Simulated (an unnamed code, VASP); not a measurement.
## Mn3Si in VASP and in the unnamed code

INCAR

```
SYSTEM = Mn3Si
ALGO     = Normal         ! electronic algorithm
EDIFF    = 1E-7           ! SCF threshold, eV
ENCUT    = 520            ! plane-wave cutoff, eV
GGA      = PE             ! functional
ISIF     = 2              ! what is computed and relaxed
ISMEAR   = 0              ! smearing method
LASPH    = .True.         ! aspherical terms in the spheres
LCHARG   = .False.        ! write CHGCAR
LREAL    = .False.        ! projectors in reciprocal space
LWAVE    = .False.        ! write WAVECAR
NBANDS   = 30             ! bands
NELM     = 100            ! most SCF steps
PREC     = Accurate       ! precision mode
SIGMA    = 0.05           ! smearing width, eV
```

File KPOINTS:

```
k-points
0
Gamma
  12 12 12
  0 0 0
```

The input POSCAR:

```
Mn3Si
1.0
    0.0000000000      2.8610000000      2.8610000000
    2.8610000000      0.0000000000      2.8610000000
    2.8610000000      2.8610000000      0.0000000000
Mn Si
3 1
Direct
    0.5000000000      0.5000000000      0.5000000000
    0.2500000000      0.2500000000      0.2500000000
    0.7500000000      0.7500000000      0.7500000000
    0.0000000000      0.0000000000      0.0000000000
```

Input for the unnamed code:

```yaml
crystal:
  lattice:
    - [0.0, 2.861, 2.861]
    - [2.861, 0.0, 2.861]
    - [2.861, 2.861, 0.0]
  atoms:
    - { symbol: Mn, position: [0.5, 0.5, 0.5] }
    - { symbol: Mn, position: [0.25, 0.25, 0.25] }
    - { symbol: Mn, position: [0.75, 0.75, 0.75] }
    - { symbol: Si, position: [0.0, 0.0, 0.0] }
basis:
  ecutwfc: 420
  ecutrho_ratio: 4
kpoints:
  mp_grid: { grid: [12, 12, 12] }
hamiltonian:
  xc: pbe
scf:
  occupations: { method: gaussian, width: 0.05 }
output:
  forces: true
  stress: true
  eigenvalues: true
```

Alike in both runs: task single point; functional PBE; k mesh 12 × 12 × 12; occupations gaussian, width 0.05 eV; no spin polarisation.

|  | VASP | unnamed code |
| --- | --- | --- |
| version | VASP 6.6.1 | unnamed code |
| potentials or method | VASP PAW PBE potentials, release 64 (Mn_pv, Si) | scalar-relativistic, plane waves, PAW |
| plane-wave cutoff (eV) | 520 | 420 |
| valence electrons in the cell | 43 | 49 |

|  | VASP | unnamed code | unnamed code less VASP |
| --- | --- | --- | --- |
| gap on the k mesh at the Fermi level (eV) | none | none | - |
| pressure (GPa) | -17.6 | -17.6 | 0.00 |

A gap of «none» marks a metal or a gap that the smearing closes. With one functional, cell and mesh, what is left measures potentials, basis and numerics. The two sets of potentials don't hold the same shells in valence.

Caveats: so large a pressure means that the cell lies far from this level's equilibrium, or that cutoff or potentials fall short (VASP). Spin polarisation is off, so any magnetic state and its effect on volume and gap are missing.

How long it took:

|  | VASP | unnamed code |
| --- | --- | --- |
| wall time | not given | 17 s |
| run on | 1 core | 1 thread |
| processor | Intel Xeon Platinum 8488C (Sapphire Rapids) | Intel Xeon Platinum 8259CL (Skylake/Cascade Lake) |
| launch command | `mpirun -np 1 vasp_std > vasp.out` | `dft run input.yaml --threads 1 --pin off --max-ram 2560MiB --backend cpu --events-out ev --progress --plain --runs-dir out` |

Each run was timed once on a host shared with other jobs, which can slow it. A time includes anything else that the run computed. The unnamed code was a development build.
